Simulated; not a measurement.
TaBiO₄: Electrostatic potentials at the O nuclei

Cell: a Materials Project structure (computed, not necessarily an observed phase).

Space group Pnna (No. 52); a = 5.6624, b = 11.7926, c = 4.9798 Å.

| site | Wyckoff | site symmetry | x | y | z |
| --- | --- | --- | --- | --- | --- |
| Ta | 4d | 2.. | 0.8660 | 0.2500 | 0.7500 |
| Bi | 4c | ..2 | 0.7500 | 0.5000 | 0.2238 |
| O9 | 8e | 1 | 0.0836 | 0.5978 | 0.0872 |
| O17 | 8e | 1 | 0.1450 | 0.3052 | 0.5066 |

One atom of each set is listed.

All values are calculated (DFT, r2SCAN, plane waves and PAW, scalar-relativistic, 500 eV cutoff, Γ-centred 4×2×5 k-points, Fermi–Dirac smearing 0.02 eV), not measured.

The potential at a nucleus is that of all electrons and the other nuclei. A higher potential binds the core electrons more strongly, so differences between sites of one element are the initial-state part of core-level shifts.

Task: Rank the O sites by the potential at the nucleus, lowest first, and give each against the lowest.
A. O17: 2 Ta at 1.90–2.09 Å, angle 141°; also 1 Bi at 2.73 Å
B. O9: 1 Ta at 1.99 Å, 2 Bi at 2.15–2.32 Å

Result: A (0.00 V), B (0.42 V).

Run time: the run behind this (24 atoms in its input) took 2.2 min on one thread of Arm Neoverse V2. Launch command: `dft run input.yaml --threads 1 --pin off --max-ram 2560MiB --backend cpu --events-out ev --progress --plain --runs-dir out`. The host was shared, and the program was a development build.
